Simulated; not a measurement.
# Cu$_{2}$S (I4_1/amd)

All numbers below come from an electronic-structure code, DFT PBE, scalar-relativistic, plane waves, PAW.

Cutoff 420 eV; k points 10×10×10 on the computed 6-atom cell (Γ-centred); Gaussian smearing, width 0.10 eV; no spin polarisation.

The structure is relaxed at this level of theory with its symmetry kept. Whether it is the stable form of this composition wasn't checked.

```cif
data_structure
_symmetry_space_group_name_H-M 'I4_1/amd:1'
_symmetry_Int_Tables_number 141
_cell_length_a 6.9974
_cell_length_b 6.9974
_cell_length_c 3.8068
_cell_angle_alpha 90.000
_cell_angle_beta 90.000
_cell_angle_gamma 90.000
_cell_volume 186.40
loop_
_atom_site_label
_atom_site_type_symbol
_atom_site_symmetry_multiplicity
_atom_site_Wyckoff_symbol
_atom_site_fract_x
_atom_site_fract_y
_atom_site_fract_z
_atom_site_occupancy
Cu1 Cu 8 c 0.00000 0.75000 0.12500 1
S1 S 4 b 0.00000 0.50000 0.75000 1
```

```
Space group                                                       : I4_1/amd (No. 141)
Volume per atom                                                   : 15.53 Å³
Formation energy from the elements' standard states (uncorrected) : -0.044 eV/atom
Kohn–Sham band gap                                                : none (metal)
Density of states at the Fermi level                              : 0.25 states/eV per cell (so small that it hangs on the mesh: a semimetal, or crossings between mesh points)
Bulk modulus                                                      : 87 GPa
Its pressure derivative                                           : 4.6
Bader charges (e)                                                 : Cu (4 in the cell) 0.35, S (2 in the cell) -0.70
```

A ferromagnetic start lost its moments in a first run, so spin was left out; other magnetic orders weren't tried.

Run times: 11 of the runs behind this took 5.4 s to 3.5 min of wall time each (median 2.2 min), on 1 to 10 threads of Intel Xeon Platinum 8259CL (Skylake/Cascade Lake), where recorded. Among them: PBE cell relaxation, 2.1 min on one thread; PBE fixed-volume relaxation (7 runs), 1.8 to 2.4 min each on one thread; PBE single point, 3.5 min on one thread. Each time covers all that its run computed. Some hosts were shared, so the times are rough. The program was a development build.
